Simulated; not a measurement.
# Calculated ¹⁴N nuclear quadrupole resonance for LiCSN

Cell: a computed structure from the Materials Project (it need not be an observed phase), atoms as given.

Space group Pnma (No. 62); a = 12.3431, b = 3.8588, c = 5.3454 Å.

| site | Wyckoff | site symmetry | x | y | z |
| --- | --- | --- | --- | --- | --- |
| Li | 4c | .m. | 0.9012 | 0.2500 | 0.4386 |
| C | 4c | .m. | 0.6095 | 0.2500 | 0.3896 |
| S | 4c | .m. | 0.6858 | 0.2500 | 0.6377 |
| N | 4c | .m. | 0.5547 | 0.2500 | 0.2058 |

One atom of each set is listed.

Computed with an electronic-structure code: DFT, PBE, plane waves and PAW, scalar-relativistic, 420 eV cutoff, Γ-centred 3×7×5 k-points, Fermi–Dirac smearing 0.02 eV.

¹⁴N: I = 1, Q = 20.44 mb (year-2017 value). Static lattice, zero field.

(1) At which frequencies do the ¹⁴N NQR lines lie?

## Answers

(1) For I = 1 the lines are ν± = (3/4)|C_Q|(1 ± η/3) and ν₀ = |C_Q|η/2.

| site | atoms | V_zz (10²¹ V/m²) | C_Q (MHz) | η | line frequencies (MHz) |
| --- | --- | --- | --- | --- | --- |
| N | 4 | -3.50 | -1.73 | 0.03 | 0.0292, 1.28, 1.31 |

At N V_zz points along the shorter of its two bonds, to C (within 3°).

The largest force is 0.6 eV/Å, so the atoms aren't at the calculated equilibrium and relaxing them would move these values.

Hardware: 1 thread of Intel Xeon Platinum 8259CL CPU @ 2.50GHz (Skylake/Cascade Lake) (x86_64; 44 cores open to the job, memory cap 2.5 GiB, no GPU), a shared host with a load of 0.5 a core. Wall time 28 s, CPU time 28 s, peak memory 0.75 GiB.
